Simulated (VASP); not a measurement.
HfAsRu, 9 atoms in the cell. Symmetry: P-62m, No. 189, hexagonal system. Conventional cell: a = 6.549 Å, b = 6.549 Å, c = 3.888 Å, α = 90.00°, β = 90.00°, γ = 120.00°. Hf (site symmetry m2m) is surrounded by 5 As at 2.74 to 2.76 Å and 6 Ru at 2.93 to 3.08 Å. As (site symmetry -6) is surrounded by 3 Ru at 2.52 Å and 6 Hf at 2.76 Å. As (site symmetry -62m) is surrounded by 6 Ru at 2.52 Å and 3 Hf at 2.74 Å. Ru (site symmetry m2m) is surrounded by 4 As at 2.52 Å and 2 Ru at 2.79 Å. The cell comes from a database or a generator and needn't be the stable form of this composition.

| Property | Result |
| --- | --- |
| Program | VASP 6.6.1 |
| Task | single point |
| Functional | PBE |
| Potentials or basis | VASP PAW PBE potentials, release 64 (Hf_pv, As, Ru_pv) |
| Cutoff | 520 eV |
| k mesh | 3 × 3 × 4 |
| Occupations | gaussian, width 0.1 eV |
| Spin | no spin polarisation |
| Dipole correction | no |
| Further INCAR settings | ALGO = Normal; EDIFF = 1e-07; NBANDS = 54 |

Potentials or basis: VASP PAW PBE potentials, release 64 (Hf_pv, As, Ru_pv).

The run is started by

```sh
$ cat potpaw_PBE.64/Hf_pv/POTCAR potpaw_PBE.64/As/POTCAR potpaw_PBE.64/Ru_pv/POTCAR > POTCAR
$ mpirun -np 1 vasp_std > vasp.out
```

Hardware: 1 thread of Intel(R) Xeon(R) Platinum 8559C (Emerald Rapids) (shared host).

Question: Estimate the wall time of this run.

Answer: It took 78 s on 1 thread of Intel(R) Xeon(R) Platinum 8559C (Emerald Rapids) (shared host), peak memory 0.29 GiB. Counts: scf iterations 16, k points 9.
